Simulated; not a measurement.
## Trial structures of SnSe2: starts and ends

Theory: DFT PBE, scalar-relativistic, plane waves, PAW. All cells share a 420 eV cutoff and Γ-centred k meshes spaced about 0.3 Å⁻¹ or finer (0.25 for metals, 2π included). No spin polarisation in the final relaxations.

Each guess was relaxed in cell and atoms at zero pressure, within the symmetry of its start. Temperature and zero-point effects are left out. Coordination counts Se atoms around Sn (those within 1.25 times the shortest such distance or 1.15 times the sum of covalent radii, 1.27 where that leaves under three).

```csv
guess,made from,start group,V start (Å³/atom),end group,V end (Å³/atom),coordination at the end,gap on mesh (eV),E over the lowest end (meV/atom)
1,a cell proposed by chemical analogy,P6_3mc,26.8,P6_3mc,30.4,Sn 6,0.67,0
2,NiI2 type,R-3m,24.0,R-3m (cadmium chloride),31.8,Sn 6,0.65,1
3,TiS2 type,C2/m,37.6,?,?,?,?,?
4,VSe2 type,P-3m1,24.0,P-3m1 (cadmium iodide),30.2,Sn 6,0.70,0
5,a cell proposed by chemical analogy,Ibam,36.3,Ibam,41.3,Sn 4,1.66,50
```

Guess 3 as it starts:

Space group C2/m (No. 12). a = 6.481 Å, b = 3.743 Å, c = 9.528 Å, α = 90.00°, β = 102.64°, γ = 90.00°
```
atom  site  symmetry       x       y       z
  Sn    2a       2/m  0.0000  0.0000  0.0000
  Se    4i         m  0.3862  0.0000  0.1648
```

Question: Fill in the missing row: what does this guess relax into, and where does it rank?

Answer: It ends in space group C2/m (No. 12), with a = 6.702 Å, b = 3.869 Å, c = 8.085 Å, β = 105.5°, 33.7 Å³/atom and a gap of 0.75 eV; its coordination is Sn 6. It lies 2 meV/atom over the lowest end, within the noise of guess 2 and below guess 5. Counting Se atoms around Sn, this end and the lowest (guess 4) both have Sn 6.

```
CELL_PARAMETERS angstrom
3.35085 -1.93466 0.00000
3.35085 1.93466 0.00000
-2.16683 0.00000 7.78907
ATOMIC_POSITIONS crystal
Sn 0.00000 0.00000 0.00000
Se 0.39952 0.39952 0.20471
Se 0.60048 0.60048 0.79529
```

The zero of energy is the elements' standard structures at the same level; no fitted shifts are applied. The references include grey tin.

Question: Is the lowest end bound against the elements?

Answer: Yes: its formation energy is −0.342 eV/atom. It lies below the elements, which doesn't yet make it stable against other compounds or structures.

Weakly bound directions are ill-defined at this level, which has no dispersion term (P-3m1, P6_3mc, R-3m, C2/m, Ibam), and this can change margins and order among such cells. Kohn–Sham gaps at this level usually fall short of measured ones. The reference form of Se is held partly by dispersion forces, which this level lacks. With atoms moved at random, P-3m1, P6_3mc and R-3m came back. Without a clear test, and held by symmetry: C2/m and Ibam. The P-3m1 cell has the structure into which a cell as deposited in COD relaxes. Some structure types and database cells were kept out of the candidates from the start, so a known form may be missing.

The calculation separates coordination preferences clearly, but not stacking sequences. The four octahedral ends lie within 2 meV/atom of each other, as expected for polytypes built from the same SnSe2 layer, so the agreement of the lowest end with the known cadmium iodide form doesn't establish a preference for that stacking.

The C2/m end is also such a layer, its in-plane axes being almost exactly in hexagonal ratio. Its offset places Se nearly on top of Se across the gap, and repulsion between these filled shells probably explains its larger volume compared with the other layered ends.

Four-coordinate Ibam lies 50 meV/atom up. Sn(IV) is large enough to hold six Se, whereas the smaller Si(IV) favours tetrahedra in its chalcogenides. Dispersion would probably favour the denser layers further. The wider gap of Ibam suggests narrower bands in a less connected framework, together with a shift of the antibonding Sn 5s–Se 4p states that typically form the conduction-band edge in tin(IV) chalcogenides.

Run times: 11 of the runs behind this (PBE cell relaxation; inputs of 3 to 6 atoms) needed 2.8 s to 1.9 min of wall time each (median 12 s), on one thread of AMD EPYC 9R45 (Zen 5). Launch command: `dft run input.yaml --threads 1 --pin off --max-ram 2560MiB --backend cpu --events-out ev --progress --plain --runs-dir out`. The hosts were shared, so the times are rough. The program was a development build.
